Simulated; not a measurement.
# Al on a Bi site in Bi2Te3

Computed with DFT PBE, scalar-relativistic, plane waves, PAW. (420 eV cutoff, 2×2×2 k-mesh, Gaussian smearing of 0.01 eV, no spin polarisation)

Host crystal, relaxed:

```
CELL_PARAMETERS angstrom
2.22331 1.28363 10.71866
-2.22331 1.28363 10.71866
0.00000 -2.56725 10.71866
ATOMIC_POSITIONS crystal
Bi 0.60277 0.60277 0.60277
Bi 0.39723 0.39723 0.39723
Te 0.78402 0.78402 0.78402
Te 0.00000 0.00000 0.00000
Te 0.21598 0.21598 0.21598
```

Supercell of 35 atoms, rows in host cell vectors: 2 -3 1; -1 -2 3; 0 -2 1. Atoms relax at the host's cell from a start displaced at random by 0.05 Å near the defect, so other minima may exist. The cell is small, so energies carry finite-size errors of tenths of an eV. The host's Kohn–Sham gap is 0.54 eV. Atoms are taken from and returned to the elements' standard states.

Spin-orbit coupling is left out, which matters for the bands and energies of heavy elements.

Defect: Al on a Bi site set at (0.603, 0.603, 0.603) of the host cell. Before relaxation its nearest neighbours are 3 Te at 3.09 Å, 3 Te at 3.29 Å.

```json
{"charge": "0", "E_f at the valence band top (eV)": "-0.11", "moment (μB)": "0.00", "largest move (Å)": "0.40", "atoms near the site": "3 Te at 2.82 Å, 3 Te at 2.95 Å"}
```

Cost: 5 of the runs behind this took 1.9 s to 11 min of wall time each (median 20 s), on 1 to 4 threads of AMD EPYC 7R43 (Zen 3) or Intel Xeon 6975P-C (Granite Rapids), where recorded. Some machines were shared with other jobs. The program was a development build.
